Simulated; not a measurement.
# TiFe: competing magnetic orders, part 2 of 2

Which arrangement of moments is lowest in this cell of TiFe? Methods of the runs shown: PAW and LAPW. Its runs: parallel moments (PAW and LAPW); no spin polarisation (PAW); moments start +- (PAW and LAPW).

DFT PBE; a database cell (COD). The steps go on from the part before.

### Step 5. Moments start +-, PAW

The input, input.yaml:

```yaml
crystal:
  lattice:
    - [0.0, 2.976, 2.976]
    - [2.976, 0.0, 0.0]
    - [0.0, 2.976, -2.976]
  atoms:
    - { symbol: Ti, position: [0.5, 0.5, 0.0] }
    - { symbol: Ti, position: [0.0, 0.5, 0.5] }
    - { symbol: Fe, position: [0.0, 0.0, 0.0], spin: 3.0 }
    - { symbol: Fe, position: [0.5, 0.0, 0.5], spin: -3.0 }
magnetization:
  spin_polarized: true
kpoints:
  mp_grid: { grid: [8, 12, 8] }
scf:
  occupations: { method: fermi_dirac, width: 0.05 }
  lower_state_search: "off"
hamiltonian:
  xc: pbe
  pseudopotentials: { kind: paw }
output:
  forces: true
  stress: true
  eigenvalues: true
  populations: true
  write_density: true
  write_potential: true
  elf: true
  volumetric_format: npy
```

Started as:

```console
dft run input.yaml --threads 2 --pin off --max-ram 6144MiB --backend cpu --events-out ev --progress --plain --runs-dir out
```

The log of the run:

```text
Engine: dft
Pseudopotentials: kind: paw
Pseudopotential: Ti, paw, valence charge 12, recommended cutoff 420 eV (normal)
Pseudopotential: Fe, paw, valence charge 16, recommended cutoff 420 eV (normal)
Functional definition: PBE
  parameter kappa = 0.804
  parameter beta = 0.06672455060314922
  exchange = pbe_x(kappa = kappa, mu = beta*pi^2/3)
  correlation = pbe_c(beta = beta)
Crystal: 4 atoms, lattice volume = 52.714 Å³
Basis set: ecut = 420 eV, 1021 PW (Γ), exchange–correlation on 60×40×60 points (8 copies of the dense FFT grid, shifted against one another)
Bands: 38, of which v1, the nominal top of the filled ones, is band 28 counted from 1 (27 counted from 0)
Symmetry: 16 space group operations
Space group: P4/mmm (ITA 123), of the structure as read, at distance tolerance 3.7e-5 Å
Magnetic group: BNS 123.349 (UNI 1009), of the structure as read, at distance tolerance 3.7e-5 Å
k-points: 105 of 768
Non-local potential: Ti, projectors of the file, l = 0: 3, l = 1: 2, l = 2: 3, l = 3: 1
Non-local potential: Fe, projectors of the file, l = 0: 3, l = 1: 2, l = 2: 3, l = 3: 1
PAW form: soft (Blöchl's): semilocal exchange-correlation on the pseudo side does not see the compensation charge
PAW one-centre angular grid: Ti, 590 points (default); XC on 64 Gauss nodes
PAW one-centre angular grid: Fe, 590 points (default); XC on 64 Gauss nodes
Initial density: superposition of atomic densities (chi_scale 0.1, normalization cell)
Starting moments: Σ|m| = 6 μB on 2 of 4 sites
Starting magnetic order: antiferromagnet; a translation exchanges its spin sublattices: spin-degenerate at every k-point
Initial wavefunctions: pseudopotential atomic-orbital guess
Functional: x = pbe(κ = 0.804, μ = 0.2195149727645171), c = pbe(β = 0.06672455060314922)
SCF iter   1: F=—  HF=-13961.989442 eV  |F-HF|=—  |Δ(HF+E_count)|=         —  Δρ=1.17e-1 (↑1.17e-1 ↓1.17e-1)  dr2=9.69e0  dr2_m=5.09e0  M=0.000 μB ∫|m|=3.166 μB  β_m=0.30  ethr=3.10e-3  ⟨swp⟩=3.8  Hψ=12302  notcnv=0  defer=1
preconditioner: auto → Kerker (q_TF=auto, 2.756 Å⁻¹)  [metal: Δε(μ)=0.011 eV  Ē_g=4.970 eV  σ=0.050 eV  W_gap=0.05  n_scr=18 (ndim 8)  ℏωp=25.1 eV  f_vac=0.000  D(μ)=2.89/eV (n_scr^D=30)]
spin=Collinear: Kerker preconditioning applied to the charge; magnetization (m = ρ↑ − ρ↓) channel mixes plain (no charge-response kernel on spin).
SCF iter   2: F=—  HF=-13961.350206 eV  |F-HF|=—  |Δ(HF+E_count)|=   6.39e-1  Δρ=1.01e-1 (↑1.01e-1 ↓1.01e-1)  dr2=6.24e0  dr2_m=2.95e0  M=0.000 μB ∫|m|=3.993 μB  β_m=0.30  ethr=3.10e-3  ⟨swp⟩=3.1  Hψ=7641  notcnv=0  defer=209
SCF iter   3: F=—  HF=-13960.916155 eV  |F-HF|=—  |Δ(HF+E_count)|=   4.34e-1  Δρ=9.03e-2 (↑9.03e-2 ↓9.03e-2)  dr2=1.56e0  dr2_m=3.68e0  M=0.000 μB ∫|m|=3.658 μB  β_m=0.30  ethr=3.10e-3  ⟨swp⟩=2.5  Hψ=5985  notcnv=0  defer=200
Mixer restart at iter 3: flushing history
spin-set hold released at iteration 3 (the charge has settled, or the pull on large starting moments outlasts its swing): the magnetisation degrees of freedom join the quasi-Newton model from the next iteration; the mixer history was flushed
SCF iter   4: F=—  HF=-13961.120970 eV  |F-HF|=—  |Δ(HF+E_count)|=   2.05e-1  Δρ=7.28e-2 (↑7.28e-2 ↓7.28e-2)  dr2=8.36e-1  dr2_m=2.25e0  M=0.000 μB ∫|m|=3.538 μB  β_m=0.62  ethr=2.79e-3  ⟨swp⟩=2.0  Hψ=5580  notcnv=0  defer=223
SCF iter   5: F=—  HF=-13961.951986 eV  |F-HF|=—  |Δ(HF+E_count)|=   8.31e-1  Δρ=8.63e-2 (↑8.63e-2 ↓8.63e-2)  dr2=8.64e0  dr2_m=1.78e0  M=0.000 μB ∫|m|=2.563 μB  β_m=0.34  ethr=1.49e-3  ⟨swp⟩=3.2  Hψ=7727  notcnv=0  defer=223  recentre
SCF iter   6: F=—  HF=-13961.571330 eV  |F-HF|=—  |Δ(HF+E_count)|=   3.81e-1  Δρ=4.94e-2 (↑4.94e-2 ↓4.94e-2)  dr2=2.59e-1  dr2_m=1.07e0  M=0.000 μB ∫|m|=2.584 μB  β_m=0.53  ethr=1.49e-3  ⟨swp⟩=2.6  Hψ=6896  notcnv=0  defer=226
SCF iter   7: F=—  HF=-13961.959809 eV  |F-HF|=—  |Δ(HF+E_count)|=   3.88e-1  Δρ=1.35e-2 (↑1.35e-2 ↓1.35e-2)  dr2=2.69e-1  dr2_m=4.21e-2  M=0.000 μB ∫|m|=0.877 μB  β_m=0.79  ethr=4.63e-4  ⟨swp⟩=3.5  Hψ=8503  notcnv=0  defer=226
SCF iter   8: F=—  HF=-13961.990846 eV  |F-HF|=—  |Δ(HF+E_count)|=   3.10e-2  Δρ=5.57e-3 (↑5.57e-3 ↓5.57e-3)  dr2=1.88e-2  dr2_m=6.42e-3  M=0.000 μB ∫|m|=0.210 μB  β_m=0.89  ethr=4.63e-4  ⟨swp⟩=2.6  Hψ=5865  notcnv=0  defer=143
SCF iter   9: F=—  HF=-13962.001309 eV  |F-HF|=—  |Δ(HF+E_count)|=   1.05e-2  Δρ=2.57e-3 (↑2.57e-3 ↓2.57e-3)  dr2=1.94e-3  dr2_m=2.62e-3  M=0.000 μB ∫|m|=0.195 μB  β_m=0.92  ethr=3.35e-5  ⟨swp⟩=2.2  Hψ=6048  notcnv=0  defer=143
SCF iter  10: F=—  HF=-13962.003798 eV  |F-HF|=—  |Δ(HF+E_count)|=   2.49e-3  Δρ=9.65e-4 (↑9.65e-4 ↓9.65e-4)  dr2=1.20e-3  dr2_m=2.15e-4  M=0.000 μB ∫|m|=0.059 μB  β_m=0.96  ethr=3.47e-6  ⟨swp⟩=2.0  Hψ=6409  notcnv=0  defer=143
SCF iter  11: F=—  HF=-13962.003991 eV  |F-HF|=—  |Δ(HF+E_count)|=   1.93e-4  Δρ=3.92e-4 (↑3.92e-4 ↓3.92e-4)  dr2=3.35e-4  dr2_m=1.14e-5  M=0.000 μB ∫|m|=0.013 μB  β_m=0.95  ethr=2.15e-6  ⟨swp⟩=2.0  Hψ=4443  notcnv=0  defer=143
SCF iter  12: F=—  HF=-13962.003998 eV  |F-HF|=—  |Δ(HF+E_count)|=   6.83e-6  Δρ=8.06e-5 (↑8.06e-5 ↓8.06e-5)  dr2=1.87e-6  dr2_m=2.15e-6  M=0.000 μB ∫|m|=0.003 μB  β_m=0.97  ethr=5.98e-7  ⟨swp⟩=1.5  Hψ=3958  notcnv=0  defer=143
SCF iter  13: F=—  HF=-13962.004000 eV  |F-HF|=—  |Δ(HF+E_count)|=   2.09e-6  Δρ=3.65e-5 (↑3.65e-5 ↓3.65e-5)  dr2=1.77e-6  dr2_m=1.32e-7  M=0.000 μB ∫|m|=0.001 μB  β_m=0.96  ethr=3.35e-9  ⟨swp⟩=2.0  Hψ=6976  notcnv=0  defer=143
iter 14 did not close the SCF: its close was put off for a magnetic moment that had not settled (scf_convergence_deferred on its scf_iter line)
SCF iter  14: F=-13962.004000 eV  HF=-13962.004000 eV  |F-HF|=4.20e-8  |Δ(HF+E_count)|=   8.60e-9  Δρ=7.57e-6 (↑7.57e-6 ↓7.57e-6)  dr2=5.49e-8  dr2_m=1.52e-8  M=0.000 μB ∫|m|=0.000 μB  β_m=0.98  ethr=1.79e-10  ⟨swp⟩=10.7  Hψ=24391  notcnv=0
SCF iter  15: F=—  HF=-13962.004000 eV  |F-HF|=—  |Δ(HF+E_count)|=   1.67e-8  Δρ=7.84e-6 (↑7.84e-6 ↓7.84e-6)  dr2=1.20e-7  dr2_m=3.53e-10  M=0.000 μB ∫|m|=0.000 μB  β_m=0.97  ethr=9.81e-11  ⟨swp⟩=3.0  Hψ=7140  notcnv=0
SCF iter  16: F=-13962.004000 eV  HF=-13962.004000 eV  |F-HF|=6.98e-9  |Δ(HF+E_count)|=   7.09e-9  Δρ=1.90e-6 (↑1.90e-6 ↓1.90e-6)  dr2=7.61e-9  dr2_m=4.82e-12  M=0.000 μB ∫|m|=0.000 μB  ethr=9.81e-11  ⟨swp⟩=5.0  Hψ=19154  notcnv=0
WARN: the starting moments were not kept: the SCF closed with an absolute magnetisation of 3.6e-6 μB, where they sum to 6 μB in size (2 sites). That is at most 0.1 of that sum. Measured as dr2_m measures the in/out step, that magnetisation stands 1.6e-12 eV from none, at or under the dr2_threshold of 1.0e-7 eV: it is no larger than a step whose dr2_m would equal this threshold. The system may hold no moment; this SCF shows only that its start led to no more than that. To try another start: raise the starting moments (crystal.atoms[].spin, magnetization.per_species, magnetization.initial_magnetization, or on a non-collinear deck that types none of these the spinor_matrix: blocks that start its atoms; where the total moment is fixed, keep their sum and leave initial_magnetization as it is; typed ones take the place of any that the run laid by itself, positive ones on a crystal's lanthanoids without a Hubbard term where scf.initial_density.shell_occupations: [] is typed) or, if the notice of its spin-set hold's release reads "site moments contracting" or "site moments show no strong build", lengthen the hold (scf.mixing.spin_hold: { on: { confirm: 4 } }). Each may lead to a state that holds a moment. A second SCF, from the converged charge density, with the starting moments and any scf.initial_density.shell_occupations laid on it anew, would have followed, and was not run: the deck does not ask for one (magnetization.retry_lost_moments is false, the default). To let it run, set magnetization.retry_lost_moments: true and run the deck again, where that key's refused combinations let it; where memory then withholds it, that run's warning says so.
SCF 1 converged in 16 iterations: F = -13962.004000 eV  dr2 = 7.61e-9
SCF converged after 16 iterations
Magnetization: 0.0000 μB (28.0000 up, 28.0000 down)
Absolute magnetization: 0.0000 μB (∫|ρ↑−ρ↓|, with the PAW one-centre terms)
Spin contamination: 0.0000 ħ² per cell (⟨S²⟩ above its minimum at these occupations)
Per-site moments (μB) at R_I (Å): [(-3.8427578151935e-16, 1.0631327856857768), (3.8427578151935e-16, 1.0631327856857768), (-8.091268497596648e-7, 1.0631327856857768), (8.091268497596648e-7, 1.0631327856857768)]
Free energy (F): -13962.004000 eV
Harris-Foulkes:  -13962.004000 eV  (|F-HF|=6.98e-9)
Internal energy: -13961.994174 eV  (E = F + TS)
E sigma→0 (E₀):  -13961.999087 eV
Entropy (-TS):   -0.009827 eV (-2.457 meV/atom)
Fermi energy:    17.009816 eV
--- Per-component energies (eV) ---
  E_band       = -707.734479
  E_kinetic    = 1256.816300
  E_local      = -5923.059142  (includes V_loc(G=0)·N_el)
  E_nonlocal   = 442.288109
  E_hartree    = 2502.049720
  E_xc         = -434.462816
  E_vxc        = -552.536223  (∫ρ·V_xc dr)
  E_paw        = -4824.207733  (= ΣΔE_a)
  E_vpaw       = -935.338887  (= ΣTr[D̂ρ^β])
  E_aug_tail   = 0.001784  (compensation charges beyond the density's cutoff)
  E_ewald      = -6981.420395
  E_smearing   = -0.009827  (= −TS)
  E_closure    = 0.000000  (closes the sum)
  Σ components = -13962.004000   (vs F -13962.004000, Δ=0.00e0)
--- Forces (eV/Å), atoms counted from 1 ---
  atom   1  Ti     0.00000000     0.00000000     0.00000000
  atom   2  Ti     0.00000000    -0.00000000    -0.00000000
  atom   3  Fe     0.00000000    -0.00000000    -0.00000000
  atom   4  Fe     0.00000000     0.00000000     0.00000000
  max |Σ_I F_I| component: 4.73e-30 eV/Å
--- Stress (GPa, compression-positive) ---
       -4.072696      -0.000000      -0.000000
       -0.000000      -4.100940      -0.000000
       -0.000000      -0.000000      -4.100940
  P = ⅓ Tr σ = -4.0915 GPa (-40.915 kbar)
--- Band table (eV; the first three rows and the last of 210) ---
  k-point 0 ↑: bands = ["-69.8293", "-69.8236", "-39.8604", "-39.7963", "-35.9230", "-35.9230", "-35.8861", "-35.8858", "-35.8858", "-35.8786", "-16.2287", "-16.2287", "-15.9674", "-15.9674", "-15.9672", "-15.9173", "9.6139", "12.8786", "13.4032", "13.4032", "13.4354", "14.9356", "14.9356", "16.0430", "16.0430", "16.0430", "17.0924", "17.4945", "17.9619", "17.9619", "18.2858", "18.2859", "18.7100", "20.1013", "20.1013", "20.1279", "20.1279", "20.1279"]
  k-point 1 ↑: bands = ["-69.8291", "-69.8238", "-39.8585", "-39.7993", "-35.9216", "-35.9206", "-35.8872", "-35.8863", "-35.8858", "-35.8789", "-16.2215", "-16.2189", "-15.9802", "-15.9775", "-15.9657", "-15.9196", "9.7718", "12.9277", "13.4782", "13.4788", "13.4824", "14.9762", "15.0365", "16.0000", "16.0293", "16.1060", "16.6711", "17.1159", "17.9077", "18.1795", "18.2279", "18.2901", "18.6489", "19.8719", "19.8942", "19.9516", "20.0976", "20.1201"]
  k-point 2 ↑: bands = ["-69.8284", "-69.8244", "-39.8528", "-39.8076", "-35.9175", "-35.9144", "-35.8913", "-35.8882", "-35.8850", "-35.8796", "-16.1999", "-16.1912", "-16.0154", "-16.0064", "-15.9611", "-15.9258", "10.2301", "12.9203", "13.6429", "13.6781", "13.7173", "15.0928", "15.3245", "15.8776", "15.9571", "15.9739", "16.2569", "16.3546", "17.8247", "18.0968", "18.3043", "18.3577", "18.4261", "19.2872", "19.3021", "19.5618", "20.0883", "20.1020"]
  k-point 104 ↓: bands = ["-69.8236", "-69.8236", "-39.7963", "-39.7963", "-35.9233", "-35.9233", "-35.9230", "-35.9230", "-35.8783", "-35.8783", "-16.2287", "-16.2287", "-16.2285", "-16.2285", "-15.9174", "-15.9174", "12.8781", "12.8781", "13.4356", "13.4356", "14.9356", "14.9356", "14.9357", "14.9357", "17.0922", "17.0922", "17.4948", "17.4948", "17.9617", "17.9617", "17.9624", "17.9624", "18.7100", "18.7100", "20.1013", "20.1013", "20.1013", "20.1013"]
--- Löwdin populations: 4 sites ---
  site symbol       q [e]    m [muB]
     0     Ti     11.7236     0.0000
     1     Ti     11.7236     0.0000
     2     Fe     15.9504    -0.0000
     3     Fe     15.9504     0.0000
  spilling = 0.011644 (of n_electrons = 56.000000)
```

Run time: 15 s. Hardware: 2 threads of Arm Neoverse V1, shared host; peak memory 0.54 GiB.

Result: total moment 0.00 μB; site moments Ti1 0.00, Ti2 0.00, Fe3 0.00, Fe4 0.00 μB; pressure -4.09 GPa; no gap.

Density in a lattice plane of the grid's cell (edges 2.98 and 4.21 Å, at 0.000 of the third edge), which holds Ti and Fe.

Values in e/Å³, 12 rows by 8 columns:
```
16.18  7.40  1.07  0.31  0.25  0.31  1.07  7.40
 2.60  1.43  0.47  0.27  0.24  0.27  0.47  1.43
 0.42  0.37  0.31  0.32  0.36  0.32  0.31  0.37
 0.24  0.25  0.40  1.30  2.14  1.30  0.40  0.25
 0.21  0.25  1.01  5.08  7.74  5.08  1.01  0.25
 0.19  0.25  1.65  7.52 10.10  7.52  1.65  0.25
 0.21  0.25  1.01  5.08  7.74  5.08  1.01  0.25
 0.24  0.25  0.40  1.30  2.14  1.30  0.40  0.25
 0.42  0.37  0.31  0.32  0.36  0.32  0.31  0.37
 2.60  1.43  0.47  0.27  0.24  0.27  0.47  1.43
16.18  7.40  1.07  0.31  0.25  0.31  1.07  7.40
35.59 14.23  1.66  0.32  0.25  0.32  1.66 14.23
```
Columns run along the first of these edges and rows up along the second, over one cell in 8 and 12 even steps from the bottom left corner. Atoms in the plane (fractional): Ti at (0.50, 0.50), Fe at (0.00, 0.00).

ELF in the same plane.

Values, 12 rows by 8 columns:
```
0.72 0.56 0.21 0.28 0.50 0.28 0.21 0.56
0.35 0.31 0.24 0.33 0.38 0.33 0.24 0.31
0.23 0.26 0.23 0.17 0.16 0.17 0.23 0.26
0.39 0.27 0.16 0.40 0.51 0.40 0.16 0.27
0.33 0.14 0.34 0.61 0.43 0.61 0.34 0.14
0.24 0.09 0.43 0.40 0.00 0.40 0.43 0.09
0.33 0.14 0.34 0.61 0.43 0.61 0.34 0.14
0.39 0.27 0.16 0.40 0.51 0.40 0.16 0.27
0.23 0.26 0.23 0.17 0.16 0.17 0.23 0.26
0.35 0.31 0.24 0.33 0.38 0.33 0.24 0.31
0.72 0.56 0.21 0.28 0.50 0.28 0.21 0.56
0.90 0.67 0.19 0.21 0.50 0.21 0.19 0.67
```
Columns run along the first of these edges and rows up along the second, over one cell in 8 and 12 even steps from the bottom left corner. Atoms in the plane (fractional): Ti at (0.50, 0.50), Fe at (0.00, 0.00).

Both are smooth fields of the valence electrons: close to the nuclei they are not physical.

Maxima of ELF outside the ion cores: 0.53 on the Fe–Fe line, 1.5 Å from Fe.

### Step 6. Moments start +-, LAPW

input.yaml, as its differences from that of step 5:

```diff
@@ -19,3 +19,3 @@
   xc: pbe
-  pseudopotentials: { kind: paw }
+  pseudopotentials: { kind: all_electron, lapw: { basis_error: 0.0005 } }
 output:
@@ -25,5 +25 @@
   populations: true
-  write_density: true
-  write_potential: true
-  elf: true
-  volumetric_format: npy
```

Started as:

```console
dft run input.yaml --threads 2 --pin off --max-ram 6144MiB --backend cpu --events-out ev --progress --plain --runs-dir out
```

The log of the run (excerpt; [...] marks lines left out):

```text
Ti: projections on atomic orbitals take those of the free atom 1s2 2s2 2p6 3s2 3p6 3d2 4s2, of charge +0.00 (hamiltonian.pseudopotentials.projection_atoms)
Fe: projections on atomic orbitals take those of the free atom 1s2 2s2 2p6 3s2 3p6 3d6 4s2, of charge +0.00 (hamiltonian.pseudopotentials.projection_atoms)
LAPW: plane waves up to 8.904 Å⁻¹, error target 5.0e-4 eV per atom; small_component_spin mean_spin; Ti in spheres of 1.286 Å, 12 of its electrons in bands, Dirac shells []; Fe in spheres of 1.292 Å, 16 of its electrons in bands, Dirac shells []
[...]
[... 4 set-up lines as earlier in the session ...]
[...]
Crystal: 4 atoms, lattice volume = 52.714 Å³
Basis set: ecut = 302.0555985293592 eV, 621 PW (Γ), exchange–correlation at level 2
[...]
WARN: the starting moments were not kept: the SCF closed with an absolute magnetisation of 4.8e-6 μB, where they sum to 6 μB in size (2 sites). That is at most 0.1 of that sum. Measured as dr2_m measures the in/out step, that magnetisation stands 1.4e-12 eV from none, at or under the [...]
Per-site moments (μB) at R_I (Å): [(0.0, 1.2856163302354604), (0.0, 1.2856163302354604), (-1.6259178252653328e-6, 1.2916752330223913), (1.6259178252653328e-6, 1.2916752330223913)]
Free energy (F): -115736.565601 eV
[...]
E sigma→0 (E₀):  -115736.560701 eV
Entropy (-TS):   -0.009800 eV (-2.450 meV/atom)
Fermi energy:    17.336188 eV
[...]
--- Forces (eV/Å), atoms counted from 1 ---
  atom   1  Ti     0.00000000     0.00000000    -0.00000000
  atom   2  Ti     0.00000000     0.00000000    -0.00000000
  atom   3  Fe     0.00000000    -0.00000000     0.00000000
  atom   4  Fe     0.00000000    -0.00000000     0.00000000
[...]
--- Stress (GPa, compression-positive) ---
       -4.138016      -0.000000       0.000000
       -0.000000      -4.165160       0.000000
        0.000000       0.000000      -4.165160
  P = ⅓ Tr σ = -4.1561 GPa (-41.561 kbar)
--- Band table (eV; the first three rows and the last of 210) ---
[...]
--- Löwdin populations: 4 sites ---
  site symbol       q [e]    m [muB]
     0     Ti     21.8318     0.0000
     1     Ti     21.8318     0.0000
     2     Fe     25.8592    -0.0000
     3     Fe     25.8592     0.0000
  spilling = 0.006437 (of n_electrons = 96.000000)
```

Wall time 98 s (2 threads of Arm Neoverse V1, shared host); peak memory 1.3 GiB.

In short: total moment 0.00 μB; site moments Ti1 0.00, Ti2 0.00, Fe3 0.00, Fe4 0.00 μB; pressure -4.16 GPa; no gap.

### Step 7. Side by side

The reference is each method's run with parallel moments; energies are per magnetic atom (2 in the cell).

| run | method | energy from the method's reference (meV/magnetic atom) | total moment (μB) | largest site moment (μB) | final signs, all atoms | cycles | time |
| --- | --- | --- | --- | --- | --- | --- | --- |
| parallel moments | LAPW | 0.0 | 0.00 | 0.00 | 0000 | 25 | 3.2 min |
| moments start +- | LAPW | 0.0 | 0.00 | 0.00 | 0000 | 24 | 98 s |
| parallel moments | PAW | 0.0 | 0.00 | 0.00 | 0000 | 18 | 25 s |
| no spin polarisation | PAW | 0.0 | – | – | – | 6 | 6.8 s |
| moments start +- | PAW | 0.0 | 0.00 | 0.00 | 0000 | 16 | 15 s |

Final signs are given up to a flip of all moments, with 0 for moments under 0.1 μB.

### Step 8. Results

This closing draws on all 2 parts.

| quantity | value |
| --- | --- |
| lowest state (LAPW), reached from several starts | Ti1 0.00, Ti2 0.00, Fe3 0.00, Fe4 0.00 μB |
| lowest state (PAW), reached from several starts | Ti1 0.00, Ti2 0.00, Fe3 0.00, Fe4 0.00 μB |
| its gain over no spin (PAW) | 0.0 meV/cell |

In words: By LAPW the starts «moments start +-» and «parallel moments» end in one state, the lowest found. By PAW the starts «parallel moments» and «moments start +-» end in one state, the lowest found. In «parallel moments», «moments start +-» the moments died away, leaving the non-magnetic state. A run can end in another pattern than it began with. Only this cell's orders were tried, so longer waves of spin are out of reach.
